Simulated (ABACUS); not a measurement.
Nb2N: equation of state with PBE

Nb2N:

```
Nb N
1.0
     3.15742    0.00000    0.00000
    -1.57871    2.73441    0.00000
     0.00000    0.00000    4.85669
Nb N
2 1
Direct
  0.33333 0.66667 0.74758
  0.66667 0.33333 0.25242
  0.00000 0.00000 0.50000
```

The cell comes from a database or a generator and needn't be the stable form of this composition.

```json
{
 "Program": "ABACUS 3.10.1",
 "Task": "equation of state",
 "Functional": "PBE",
 "Potentials or basis": "PseudoDojo NC SR 0.4.1 PBE standard",
 "Cutoff": "1143 eV",
 "Density cutoff": "4572 eV",
 "Basis": "plane waves",
 "k mesh": "10 × 10 × 6",
 "Occupations": "fermi-dirac, width 0.05 eV",
 "Spin": "no spin polarisation",
 "Radial cutoff of the potentials (pseudo_rcut)": "10 bohr",
 "SCF threshold on the density": "1e-08",
 "Max SCF steps": "100",
 "Eigensolver": "dav",
 "Mixing": "broyden",
 "Mixing share": "0.7",
 "Symmetry key": "1",
 "Bands": "20"
}
```

```
Equilibrium volume                        : 13.80 Å³/atom
Bulk modulus at fixed shape and positions : 253 GPa
Pressure derivative of the bulk modulus   : 4.4
```

Energy against volume, from the lowest point:
```tsv
volume (Å³/atom)	energy (meV/atom)
13.138	27.06
13.418	8.32
13.697	0.00
13.977	1.02
14.257	10.43
14.536	27.35
14.816	51.03
```

All runs of the series together: 2.1 min on 4 threads of AMD EPYC 7B13 (Zen 3), on a shared host.

Caveat: the cell was scaled at fixed shape and fractional positions, which overstates the stiffness of a crystal with free parameters, most of all of layers and chains.
